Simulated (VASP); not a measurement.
Input of a VASP 6.6.1 run:

The input INCAR:

```
SYSTEM = WO3
PREC = Accurate
ENCUT = 520
EDIFF = 1E-8
ISMEAR = 0
SIGMA = 0.02
LREAL = .FALSE.
LASPH = .TRUE.
NELM = 80
ALGO = Normal
ISIF = 2
LWAVE = .FALSE.
LCHARG = .FALSE.
GGA = PS
LEPSILON = .TRUE.
```

Contents of KPOINTS:

```
Automatic mesh
0
G
  4 4 5
  0 0 0
```

The input POSCAR:

```
WO3
1.0
    5.3031000000      0.0000000000      0.0000000000
    0.0000000000      5.3031000000      0.0000000000
    0.0000000000      0.0000000000      3.9348000000
W O
2 6
Direct
    0.0000000000      0.5000000000      0.0664000000
    0.5000000000      0.0000000000      0.9336000000
    0.0000000000      0.5000000000      0.5060000000
    0.5000000000      0.0000000000      0.4940000000
    0.2500000000      0.2500000000      0.0000000000
    0.7500000000      0.2500000000      0.0000000000
    0.7500000000      0.7500000000      0.0000000000
    0.2500000000      0.7500000000      0.0000000000
```

Potentials or basis: VASP PAW PBE potentials, release 64 (W_sv, O).

Launch:

```bash
$ cat potpaw_PBE.64/W_sv/POTCAR potpaw_PBE.64/O/POTCAR > POTCAR
$ mpirun -np 1 vasp_std > vasp.out
```

Question: Predict the electronic dielectric tensor (diagonal).

Answer: 9.17, 9.17, 4.64.

Question: Predict the Born charges (mean of the diagonal).

Answer: W +10.64; O -2.42, -4.11 e.

Question: Predict the band gap on the k mesh.

Answer: 0.54 eV, indirect (least direct gap 0.54 eV).

Born effective charge tensors (e):
atom 1, W
```
12.58  0.00  0.00
 0.00 12.58  0.00
 0.00  0.00  6.74
```
atom 2, W
```
12.58  0.00  0.00
 0.00 12.58  0.00
 0.00  0.00  6.74
```
atom 3, O
```
-1.20  0.00  0.00
 0.00 -1.20  0.00
 0.00  0.00 -4.86
```
atom 4, O
```
-1.20  0.00  0.00
 0.00 -1.20  0.00
 0.00  0.00 -4.86
```
atom 5, O
```
-5.69  3.57  0.94
 3.57 -5.69 -0.94
 0.30 -0.30 -0.94
```
atom 6, O
```
-5.69 -3.57 -0.94
-3.57 -5.69 -0.94
-0.30 -0.30 -0.94
```
atom 7, O
```
-5.69  3.57 -0.94
 3.57 -5.69  0.94
-0.30  0.30 -0.94
```
atom 8, O
```
-5.69 -3.57  0.94
-3.57 -5.69  0.94
 0.30  0.30 -0.94
```

Caveat: the gap is small at this level, which inflates the dielectric constant; spin-orbit coupling is left out, which moves the levels of the heavy elements; an odd mesh through Γ misses points on the zone boundary, where band edges often lie; the cell was measured hot, at 1200 K.

Time and hardware: the VASP run behind this (8 atoms in its input) took 11 min of wall time on one MPI rank of Intel Xeon 6975P-C (Granite Rapids). The host was shared with other jobs, which can slow a run.
